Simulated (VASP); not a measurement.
# Al2O3 (Corundum) (R-3c) in VASP: a series of runs

Runs on Al2O3 (Corundum). Level: LDA. Tasks: single point.

Program: VASP 6.6.1. These are calculated values, not measurements. Logs are shortened: lines on timing, memory, paths and dates and some standing lists are left out, and cuts for length are marked.

## (1) The undisturbed crystal

Symmetry: R-3c, No. 167, trigonal system. Conventional cell: a = 4.760 Å, b = 4.760 Å, c = 12.996 Å, α = 90.00°, β = 90.00°, γ = 120.00°. Al (site symmetry 3) is surrounded by 6 O at 1.85 to 1.97 Å. O (site symmetry 2) is surrounded by 4 Al at 1.85 to 1.97 Å.

## (2) Single point, LDA

The input, INCAR:

```
SYSTEM = Al2O3
PREC = Accurate
ENCUT = 460
EDIFF = 1E-7
ISMEAR = 0
SIGMA = 0.05
LREAL = .FALSE.
LASPH = .TRUE.
NELM = 100
ALGO = Normal
ISIF = 2
LWAVE = .FALSE.
LCHARG = .FALSE.
GGA = CA
NBANDS = 35
ADDGRID = .FALSE.
```

The input, KPOINTS:

```
regular mesh
0
G
  4 4 4
  0 0 0
```

The input, POSCAR:

```
Al2O3
1.0
    2.3802500000      1.3742379782      4.3318666667
   -2.3802500000      1.3742379782      4.3318666667
    0.0000000000     -2.7484759565      4.3318666667
Al O
4 6
Direct
    0.8509570000      0.8228870000      0.8617310000
    0.6817220000      0.6319010000      0.6541060000
    0.1464030000      0.1326120000      0.1555620000
    0.3642150000      0.3677450000      0.3250590000
    0.0351870000      0.7505890000      0.4441950000
    0.7459800000      0.4555880000      0.0458930000
    0.4256180000      0.0697280000      0.7641460000
    0.9449050000      0.2597530000      0.5552120000
    0.2512150000      0.5423300000      0.9572070000
    0.5580380000      0.9244940000      0.2414880000
```

Potentials or basis: VASP PAW LDA potentials, release 64 (Al, O).

On the command line:

```bash
cat potpaw_LDA.64/Al/POTCAR potpaw_LDA.64/O/POTCAR > POTCAR
mpirun -np 1 vasp_std > vasp.out
```

OUTCAR:

```text
SYSTEM = Al2O3
   PREC = Accurate
   ENCUT = 460
   EDIFF = 1E-7
   ISMEAR = 0
   LREAL = .FALSE.
   LASPH = .TRUE.
   NELM = 100
   ISIF = 2
   GGA = CA

 Found     36 irreducible k-points:

 Following reciprocal coordinates:
            Coordinates               Weight
  0.000000  0.000000  0.000000      1.000000
  0.250000  0.000000 -0.000000      2.000000
  0.000000  0.250000 -0.000000      2.000000
  0.000000  0.000000  0.250000      2.000000
  0.500000  0.000000 -0.000000      1.000000
  0.000000  0.500000 -0.000000      1.000000
   k-points           NKPTS =     36   k-points in BZ     NKDIM =     36   number of bands    NBANDS=     35
   number of dos      NEDOS =    301   number of ions     NIONS =     10
   total plane-waves  NPLWV =  46656
   dimension x,y,z NGX =    36 NGY =   36 NGZ =   36
   dimension x,y,z NGXF=    72 NGYF=   72 NGZF=   72
   ions per type =               4   6
   NGX,Y,Z   is equivalent  to a cutoff of  11.67, 11.67, 11.67 a.u.
   NGXF,Y,Z  is equivalent  to a cutoff of  23.33, 23.33, 23.33 a.u.
 SYSTEM =  Al2O3
   PREC   = accura    normal or accurate (medium, high low for compatibility)
   ISTART =      0    job   : 0-new  1-cont  2-samecut
   ICHARG =      2    charge: 1-file 2-atom 10-const
   ISPIN  =      1    spin polarized calculation?
   LNONCOLLINEAR =      F non collinear calculations
   LSORBIT =      F    spin-orbit coupling
   LASPH  =      T    aspherical Exc in radial PAW
   ENCUT  =  460.0 eV  33.81 Ry    5.81 a.u.   8.97  8.97  8.97*2*pi/ulx,y,z
   NELM   =    100;   NELMIN=  2; NELMDL= -5     # of ELM steps
   EDIFF  = 0.1E-06   stopping-criterion for ELM
   LREAL  =      F    real-space projection
   EDIFFG = 0.1E-05   stopping-criterion for IOM
   NSW    =      0    number of steps for IOM
   IBRION =     -1    ionic relax: 0-MD 1-quasi-New 2-CG
   NFREE  =      0    steps in history (QN), initial steepest desc. (CG)
   ISIF   =      2    stress and relaxation
   ISYM   =      2    0-nonsym 1-usesym 2-fastsym
   POTIM  = 0.5000    time-step for ionic-motion
   TEBEG  =    0.0;   TEEND  =   0.0 temperature during run
   PSTRESS=    0.0 pullay stress
   NELECT =      48.0000    total number of electrons
   NUPDOWN=      -1.0000    fix difference up-down
   EMIN   =  10.00;   EMAX   =-10.00  energy-range for DOS
   EFERMI =   0.00;   METHOD = LEGACY
   ISMEAR =     0;   SIGMA  =   0.05  broadening in eV -4-tet -1-fermi 0-gaus
   EFERMI_NEDOS =   21; number of points for ismear=-14 and -15
   IALGO  =     38    algorithm
   IMIX   =      4    mixing-type and parameters
     AMIX     =   0.40;   BMIX     =  1.00
     AMIX_MAG =   1.60;   BMIX_MAG =  1.00
  volume/ion in A,a.u.               =       8.50        57.37
  Fermi-wavevector in a.u.,A,eV,Ry     =   1.353064  2.556920 24.909299  1.830782
  Thomas-Fermi vector in A             =   2.480350
   LORBIT       =      0    0 simple, 1 ext, 2 COOP (PROOUT), +10 PAW based schemes
   GGA     = CA    functional components
   LHFCALC =     F    Hartree Fock is set to
   AEXX    =    0.0000 exact exchange contribution
   IVDW    =     0    specifies the selected vdW correction
   LEPSILON=     F    determine dielectric tensor
   LRPA    =     F    only Hartree local field effects (RPA)
 non-spin polarized calculation
 Gauss-broadening in eV      SIGMA  =   0.05
  energy-cutoff  :      460.00
  volume of cell :       85.02
 maximum number of plane-waves:      1928
   NGX = 17   NGY = 17   NGZ = 17

 number of electron      48.0000005 magnetization

 Free energy of the ion-electron system (eV)
  ---------------------------------------------------
  ext. energy  EPLUGINS =         0.00000000
  ---------------------------------------------------
  free energy    TOTEN  =       -81.91995798 eV

  energy without entropy =      -81.91995798  energy(sigma->0) =      -81.91995798

 E-fermi :   6.4442     XC(G=0): -12.1448

 val. band max:        6.2292243953   @ k =   0.0000   0.0000   0.0000
 cond. band min:      11.8544611348   @ k =   0.0000   0.0000   0.0000
 fundamental gap:      5.6252367395
 Fermi energy:         6.4442256048

 k-point     1 :       0.0000    0.0000    0.0000
  band No.  band energies     occupation
      1     -13.5599      2.00000
      2     -11.4278      2.00000
      3     -10.9587      2.00000
      4     -10.2486      2.00000
      5      -9.8239      2.00000
      6      -9.7040      2.00000
      7      -1.3502      2.00000
      8      -0.7164      2.00000
      9      -0.1276      2.00000
     10       0.3342      2.00000
     11       1.0619      2.00000
     12       1.4339      2.00000
     13       1.5676      2.00000
     14       2.2576      2.00000
     15       3.2272      2.00000
     16       4.0607      2.00000
     17       4.1458      2.00000
     18       4.5297      2.00000
     19       4.5842      2.00000
     20       4.8524      2.00000
     21       5.3421      2.00000
     22       5.9943      2.00000
     23       6.0520      2.00000
     24       6.2292      2.00000
     25      11.8545      0.00000
     26      14.5880      0.00000
     27      16.0535      0.00000
     28      16.4088      0.00000
     29      16.9818      0.00000
     30      17.3006      0.00000
     31      17.5902      0.00000
     32      17.8817      0.00000
     33      18.2405      0.00000
     34      19.3699      0.00000
     35      19.8105      0.00000

 k-point     2 :       0.2500    0.0000   -0.0000
  band No.  band energies     occupation
      1     -13.2793      2.00000
      2     -11.6134      2.00000
      3     -11.0242      2.00000
      4     -10.3517      2.00000
      5      -9.9277      2.00000
      6      -9.7955      2.00000
      7      -1.0386      2.00000
      8      -0.8443      2.00000
      9      -0.0097      2.00000
     10       0.5127      2.00000
     11       0.9892      2.00000
     12       1.4662      2.00000
     13       2.5848      2.00000
     14       2.9190      2.00000
     15       3.1812      2.00000
     16       3.6479      2.00000
     17       4.0586      2.00000
     18       4.2403      2.00000
     19       4.5143      2.00000
     20       4.7040      2.00000
     21       5.0171      2.00000
     22       5.4091      2.00000
     23       5.9153      2.00000
     24       6.0389      2.00000
     25      13.0367      0.00000
     26      15.3179      0.00000
     27      15.6338      0.00000
     28      16.1982      0.00000
     29      16.5777      0.00000
     30      16.8964      0.00000
     31      17.6848      0.00000
     32      18.0554      0.00000
     33      18.2795      0.00000
     34      18.9485      0.00000
     35      19.2909      0.00000

 k-point     3 :       0.0000    0.2500   -0.0000
  band No.  band energies     occupation
      1     -13.2923      2.00000
      2     -11.5688      2.00000
      3     -11.0586      2.00000
      4     -10.3565      2.00000
      5      -9.9137      2.00000
      6      -9.7939      2.00000
      7      -1.2414      2.00000
      8      -0.7058      2.00000
      9      -0.1051      2.00000
     10       0.5803      2.00000
     11       1.0834      2.00000
     12       1.3960      2.00000
     13       2.6636      2.00000
     14       2.9503      2.00000
     15       3.2658      2.00000
     16       3.8021      2.00000
     17       4.0156      2.00000
     18       4.2442      2.00000
     19       4.4019      2.00000
     20       4.6112      2.00000
     21       4.9911      2.00000
     22       5.5089      2.00000
     23       5.8904      2.00000
     24       5.9336      2.00000
     25      13.0592      0.00000
     26      15.3325      0.00000
     27      15.4811      0.00000
     28      16.2360      0.00000
     29      16.4292      0.00000
     30      17.0839      0.00000
     31      17.6337      0.00000
     32      18.3094      0.00000
     33      18.4218      0.00000
     34      18.6632      0.00000
     35      19.4363      0.00000

 k-point     4 :       0.0000    0.0000    0.2500
  band No.  band energies     occupation
      1     -13.2737      2.00000
      2     -11.7295      2.00000
      3     -10.8661      2.00000
      4     -10.3677      2.00000
      5      -9.9564      2.00000
      6      -9.7747      2.00000
      7      -1.2158      2.00000
      8      -0.6513      2.00000
      9      -0.4714      2.00000
     10       0.6864      2.00000
     11       0.9021      2.00000
     12       1.7139      2.00000
     13       2.6987      2.00000
     14       2.9901      2.00000
     15       3.3958      2.00000
     16       3.5113      2.00000
     17       3.9444      2.00000
     18       4.3350      2.00000
     19       4.5213      2.00000
     20       4.7328      2.00000
     21       4.9956      2.00000
     22       5.4109      2.00000
     23       5.7649      2.00000
     24       6.1338      2.00000
     25      13.0476      0.00000
     26      15.1431      0.00000
     27      15.4544      0.00000
     28      16.1968      0.00000
     29      16.4083      0.00000
     30      16.8648      0.00000
     31      17.5352      0.00000
     32      18.2077      0.00000
     33      18.4141      0.00000
     34      18.7312      0.00000
     35      19.7689      0.00000

 k-point     5 :       0.5000    0.0000   -0.0000
  band No.  band energies     occupation
      1     -12.8064      2.00000
      2     -12.0266      2.00000
      3     -11.1313      2.00000
      4     -10.3724      2.00000
      5     -10.0153      2.00000
      6      -9.9040      2.00000
      7      -1.1091      2.00000
      8      -0.3648      2.00000
      9       0.3083      2.00000
     10       0.4169      2.00000
     11       1.3937      2.00000
     12       2.0131      2.00000
     13       2.4941      2.00000
     14       2.6063      2.00000
     15       3.0783      2.00000
     16       3.5696      2.00000
     17       3.7259      2.00000
     18       4.3820      2.00000
     19       4.4249      2.00000
     20       4.7606      2.00000
     21       4.9368      2.00000
     22       5.3461      2.00000
     23       5.6214      2.00000
     24       5.8597      2.00000
     25      14.6771      0.00000
     26      14.9717      0.00000
     27      15.2264      0.00000
     28      15.5181      0.00000
     29      16.8220      0.00000
     30      17.1640      0.00000
     31      17.6835      0.00000
     32      17.9217      0.00000
     33      18.2523      0.00000
     34      18.5006      0.00000
     35      18.6479      0.00000

 k-point     6 :       0.0000    0.5000   -0.0000
  band No.  band energies     occupation
      1     -12.8723      2.00000
      2     -11.8971      2.00000
      3     -11.2016      2.00000
      4     -10.3838      2.00000
      5      -9.9720      2.00000
      6      -9.9130      2.00000
      7      -1.3080      2.00000
      8      -0.5660      2.00000
      9       0.5036      2.00000
     10       0.5835      2.00000
     11       1.4592      2.00000
     12       2.0569      2.00000
     13       2.4116      2.00000
     14       2.6821      2.00000
     15       3.1417      2.00000
     16       3.5411      2.00000
     17       3.8799      2.00000
     18       4.3069      2.00000
     19       4.4917      2.00000
     20       4.5756      2.00000
     21       4.9458      2.00000
     22       5.3842      2.00000
     23       5.5993      2.00000
     24       5.7755      2.00000
     25      14.7453      0.00000
     26      14.9517      0.00000
     27      15.0839      0.00000
     28      15.3941      0.00000
     29      16.6848      0.00000
     30      17.3109      0.00000
     31      17.6724      0.00000
     32      17.8459      0.00000
     33      18.1288      0.00000
     34      18.6447      0.00000
     35      18.9275      0.00000

 [... further k-points ...]
[... 5 lines left out ...]
  --------------------------------------------------------------------------------------
  -------------------------------------------------------------------------------------
  Total       -1.7261104      1.1197620      1.1485427      1.2359110      0.6721767     -1.2167150
  in kB      -32.5288191     21.1020887     21.6444654     23.2909348     12.6672749    -22.9291843
  external PRESSURE =       3.4059117 kB  Pullay stress =       0.0000000 kB

 VOLUME and BASIS-vectors are now :
 -----------------------------------------------------------------------------
  energy-cutoff  :      460.00
  volume of cell :       85.02
      direct lattice vectors                 reciprocal lattice vectors
     2.380250000  1.374237978  4.331866667     0.210061968  0.121279334  0.076949121
    -2.380250000  1.374237978  4.331866667    -0.210061968  0.121279334  0.076949121
     0.000000000 -2.748475957  4.331866667     0.000000000 -0.242558668  0.076949121

 POSITION                                       TOTAL-FORCE (eV/Angst)
 -----------------------------------------------------------------------------------
      0.06681     -0.06819     10.98377        -1.198150      1.379097      2.862125
      0.11859      0.00744      8.52394        -2.762855     -0.098714     -3.845115
      0.03283     -0.04413      1.88253        -0.351756      0.013431      1.724956
     -0.00840      0.11247      4.57887         0.360572     -2.664990     -1.248487
     -1.70284     -0.14102      5.32807         0.374800      1.098360      1.835252
      0.69121      1.52510      5.40383         1.388452     -1.065589      0.180064
      0.84711     -1.41951      5.45595         1.233195      1.809430     -1.470304
      1.63083      0.12950      7.62352         1.735878     -0.589003     -1.573524
     -0.69293     -1.54034      7.58402        -0.398305      1.225114     -0.080524
     -0.87226      1.37363      7.46822        -0.381831     -1.107136      1.615556
 -----------------------------------------------------------------------------------
    total drift:                               -0.000253      0.000380     -0.000136

  FREE ENERGIE OF THE ION-ELECTRON SYSTEM (eV)
  ---------------------------------------------------
  free  energy   TOTEN  =       -81.9199579799 eV

  energy  without entropy=      -81.9199579799  energy(sigma->0) =      -81.91995798
```

Run time: 1.9 min. Hardware: 1 thread of Intel Xeon Platinum 8488C (Sapphire Rapids), shared host; peak memory 0.19 GiB.

These settings aren't checked as converged: the numbers below hold their error.

What came out:

```yaml
Free_energy: -81.9200 eV
Pressure: 0.3 GPa
Largest_force: 4.736 eV/Å
Band_gap_on_the_k_mesh: 5.63 eV, direct
```

Caveat: the cutoff is under 1.25 times the usual one of these potentials, so pressure, stress and relaxed cells hold a basis-set (Pulay) error.

## (3) Single point, LDA

Changes to INCAR since step 2:

```diff
@@ -5,3 +5,3 @@
 ISMEAR = 0
-SIGMA = 0.05
+SIGMA = 0.2
 LREAL = .FALSE.
```

KPOINTS is that of step 2.

POSCAR is that of step 2.

Potentials or basis: VASP PAW LDA potentials, release 64 (Al, O).

On the command line:

```bash
cat potpaw_LDA.64/Al/POTCAR potpaw_LDA.64/O/POTCAR > POTCAR
mpirun -np 1 vasp_std > vasp.out
```

It took 88 s on 1 thread of Intel Xeon Platinum 8488C (Sapphire Rapids), shared host; peak memory 0.19 GiB.

The run converged, but some of its settings lie outside the range that counts as converged, so its numbers aren't taken as properties of the crystal.

Results:

```yaml
Free_energy: -81.9200 eV
Pressure: 0.3 GPa
Largest_force: 4.736 eV/Å
Band_gap_on_the_k_mesh: 5.63 eV, direct
```

Caveat: the cutoff is under 1.25 times the usual one of these potentials, so pressure, stress and relaxed cells hold a basis-set (Pulay) error.

## (4) Single point, LDA

Changes to INCAR since step 3:

```diff
@@ -5,3 +5,3 @@
 ISMEAR = 0
-SIGMA = 0.2
+SIGMA = 0.01
 LREAL = .FALSE.
```

KPOINTS is that of step 3.

POSCAR is that of step 3.

On the command line:

```bash
cat potpaw_LDA.64/Al/POTCAR potpaw_LDA.64/O/POTCAR > POTCAR
mpirun -np 1 vasp_std > vasp.out
```

It took 89 s on 1 thread of Intel Xeon Platinum 8488C (Sapphire Rapids), shared host; peak memory 0.19 GiB.

The run converged, but some of its settings lie outside the range that counts as converged, so its numbers aren't taken as properties of the crystal.

What came out:

```yaml
Free_energy: -81.9200 eV
Pressure: 0.3 GPa
Largest_force: 4.736 eV/Å
Band_gap_on_the_k_mesh: 5.63 eV, direct
```

Caveat: the cutoff is under 1.25 times the usual one of these potentials, so pressure, stress and relaxed cells hold a basis-set (Pulay) error.

## (5) Single point, LDA

Changes to INCAR since step 4:

```diff
@@ -1,3 +1,3 @@
 SYSTEM = Al2O3
-PREC = Accurate
+PREC = Normal
 ENCUT = 460
@@ -5,3 +5,3 @@
 ISMEAR = 0
-SIGMA = 0.01
+SIGMA = 0.05
 LREAL = .FALSE.
```

KPOINTS is that of step 4.

POSCAR is that of step 4.

On the command line:

```bash
cat potpaw_LDA.64/Al/POTCAR potpaw_LDA.64/O/POTCAR > POTCAR
mpirun -np 1 vasp_std > vasp.out
```

Run time: 77 s. Hardware: 1 thread of Intel Xeon Platinum 8488C (Sapphire Rapids), shared host; peak memory 0.17 GiB.

These settings aren't checked as converged: the numbers below hold their error.

What came out:

| Property | Result |
| --- | --- |
| Free energy | -81.9210 eV |
| Pressure | 0.4 GPa |
| Largest force | 4.736 eV/Å |
| Band gap on the k mesh | 5.63 eV, direct |

Caveat: the cutoff is under 1.25 times the usual one of these potentials, so pressure, stress and relaxed cells hold a basis-set (Pulay) error.
